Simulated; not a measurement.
What a change of settings does to a run on AgBr

The cell is the one relaxed in the Materials Project (mp-23231), not relaxed further here; entries there can be hypothetical. The listed cell was then made from it by scaling, straining or moving an atom.

First run: DFT, r2SCAN, all-electron LAPW, scalar-relativistic.

Command: `dft run input.yaml --threads 1 --pin off --max-ram 2048MiB --backend cpu --events-out ev --progress --plain --runs-dir out` The run took 13 s on 1 thread of Arm Neoverse N1, on a shared host, peak memory 0.34 GiB.

```yaml
crystal:
  lattice:
    - [0.0, 2.867864385, 2.867864385]
    - [2.867864385, 0.0, 2.867864385]
    - [2.867864385, 2.867864385, 0.0]
  atoms:
    - { symbol: Ag, position: [0.0, 0.0, 0.0] }
    - { symbol: Br, position: [0.5, 0.5, 0.5] }
kpoints:
  mp_grid: { grid: [7, 7, 7] }
scf:
  occupations: { method: fermi_dirac, width: 0.02 }
hamiltonian:
  xc: r2scan
  pseudopotentials: { kind: all_electron, lapw: { basis_error: 0.001 } }
output:
  forces: true
  stress: true
  eigenvalues: true
```

Result: converged; pressure 1.25 GPa; gap on the k mesh 1.37 eV (the mesh can miss the band edges); 7 SCF iterations.

The input is then changed:

```diff
@@ -8,7 +8,8 @@
     - { symbol: Br, position: [0.5, 0.5, 0.5] }
 kpoints:
-  mp_grid: { grid: [7, 7, 7] }
+  mp_grid: { grid: [6, 6, 6] }
 scf:
   occupations: { method: fermi_dirac, width: 0.02 }
+  convergence: { dr2_threshold: 1.0e-05 }
 hamiltonian:
   xc: r2scan
```

Predict the outcome of the changed run.

It converged; energy at zero smearing +0.3 meV/atom from the first run; pressure 1.26 GPa; gap on the k mesh 1.30 eV; 6 SCF iterations.
